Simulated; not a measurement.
# TePt: properties at the relaxed cell

An exercise on one series of results from a longer session: the logs are not shown, and one member is left open.

The COD entry's cell or inner coordinates are ideal or old and differ from later refinements, so a difference from it is no clean test against experiment.

Computed with an electronic-structure code (DFT PBE+D3(BJ), scalar-relativistic, plane waves, PAW, unless a step's input says otherwise).

1 further run of the same task is left out (set aside as unsound or not needed).

### The structure to begin with

It takes space group R-3m (No. 166, trigonal). The conventional cell has a = 3.972 Å, b = 3.972 Å, c = 19.644 Å, α = 90.00°, β = 90.00°, γ = 120.00°. Te (site symmetry 3m) is surrounded by 3 Pt at 2.61 Å. Pt (site symmetry 3m) is surrounded by 3 Te at 2.61 Å and 3 Pt at 2.72 Å.

Structure file:

```cif
data_structure
_symmetry_space_group_name_H-M 'P 1'
_symmetry_Int_Tables_number 1
_cell_length_a 6.9379
_cell_length_b 6.9379
_cell_length_c 6.9379
_cell_angle_alpha 33.265
_cell_angle_beta 33.265
_cell_angle_gamma 33.265
_cell_volume 89.45
loop_
_atom_site_label
_atom_site_type_symbol
_atom_site_fract_x
_atom_site_fract_y
_atom_site_fract_z
_atom_site_occupancy
Te1 Te 0.60052 0.60052 0.60052 1
Te2 Te 0.39948 0.39948 0.39948 1
Pt1 Pt 0.87071 0.87071 0.87071 1
Pt2 Pt 0.12929 0.12929 0.12929 1
```

This cell was relaxed beforehand with the same method: volume 22.36 Å³/atom, gap on the mesh none (metal).

The first run:

Input file input.yaml:

```yaml
crystal:
  lattice:
    - [1.9657601594, 1.1349321572, 6.4818576735]
    - [-1.9657601594, 1.1349321572, 6.4818576735]
    - [0.0, -2.2698643144, 6.4818576735]
  atoms:
    - { symbol: Te, position: [0.6005213538, 0.6005213538, 0.6005213538] }
    - { symbol: Te, position: [0.3994786462, 0.3994786462, 0.3994786462] }
    - { symbol: Pt, position: [0.8707139636, 0.8707139636, 0.8707139636] }
    - { symbol: Pt, position: [0.1292860364, 0.1292860364, 0.1292860364] }
basis:
  ecutwfc: 420
kpoints:
  mp_grid: { grid: [12, 12, 12] }
hamiltonian:
  xc: pbe
  dispersion: d3bj
scf:
  occupations: { method: gaussian, width: 0.1 }
output:
  forces: true
  stress: true
  eigenvalues: true
relax:
  adjacent_minimum: "off"
  f_tol: 0.01
  max_steps: 30
  cell: { stress_tol: 0.1, fix: [volume] }
```

The run is started by

```
> dft run input.yaml --threads 1 --pin off --max-ram 2560MiB --backend cpu --events-out ev --progress --plain --runs-dir out
```

Among the steps run: Point at V/V0 = 0.97; Point at V/V0 = 1.03; Point at V/V0 = 0.94; Point at V/V0 = 1.06; Volume × 0.91; Volume × 1.10; The cell scaled to 0.88 of its volume.

One table of the session follows, with a row left open; its other results are not shown here.

It belongs to the step «Equation of state». 

| volume (Å³/atom) | energy above the lowest point (meV/atom) | pressure (GPa) |
| --- | --- | --- |
| 19.679 | 107.5 | 15.19 |
| 20.350 | 55.4 | 9.98 |
| 21.021 | 22.6 | 5.82 |
| 21.692 | ? | ? |
| 22.362 | 0.0 | 0.00 |
| 23.033 | 4.2 | -1.97 |
| 23.704 | 15.8 | -3.37 |
| 24.599 | 38.1 | -4.42 |

**Question.** Estimate the row for volume (Å³/atom) = 21.692.

Worked estimate for «energy above the lowest point (meV/atom)». A straight line through the neighbours (21.021, 22.6) and (22.362, 0.0) gives 22.6 + (0.0 − 22.6) × (21.692 − 21.021) / (22.362 − 21.021) = 11.3; a parabola fitted to 4 rows on both sides gives 5.1.

**Answer.** energy above the lowest point (meV/atom): 5.2; pressure (GPa): 2.55. In «energy above the lowest point (meV/atom)» the line misses by +6.1 and the parabola by -0.1.

Wall time of the runs with 4 atoms in the input, where recorded: PBE+D3(BJ) fixed-volume relaxation (7 runs), 2.1 to 2.9 min each; PBE+D3(BJ) cell relaxation, 3.9 min. They ran on one thread of AMD EPYC 7R13 (Zen 3). The times give a sense of scale, and aren't a controlled comparison. The hosts were shared, and the program was a development build.
